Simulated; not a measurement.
## NbN (P6_3/mmc), axial (c/a) deformation path

Method: DFT PBE, scalar-relativistic, plane waves, PAW. Settings: plane waves to 420 eV, k-mesh 24×24×10 (Γ-centred), Gaussian smearing 0.15 eV. No spin polarisation. Energies are free energies at this smearing, counted from the undisturbed cell; pressure is positive in compression.

The undisturbed cell (relaxed at this level; this form isn't the usual structure):

```
Nb N
1.0
     2.98333    0.00000    0.00000
    -1.49166    2.58364    0.00000
     0.00000    0.00000    5.56874
Nb N
2 2
Direct
  0.33333 0.66667 0.25000
  0.66667 0.33333 0.75000
  0.00000 0.00000 0.00000
  0.00000 0.00000 0.50000
```

At fixed volume and fractional coordinates, lengths along (0.000, 0.000, 1.000) are scaled against those across it; ρ is that ratio over its starting value. The cell is metallic on the mesh throughout.

| ρ | ΔE (meV/atom) | pressure (GPa) |
| --- | --- | --- |
| 0.800 | 423.9 | 4.9 |
| 0.850 | 240.1 | 2.8 |
| 0.920 | 67.5 | 0.7 |
| 0.960 | 16.6 | 0.2 |
| 1.000 | 0.0 | 0.0 |
| 1.050 | 25.1 | 0.3 |
| 1.100 | 96.0 | 1.0 |
| 1.200 | 352.6 | 3.3 |
| 1.300 | 732.0 | 6.1 |

Cost: 9 runs of about 0.81 core-minutes in all, on AMD EPYC 9R45 (Zen 5) (shared hosts).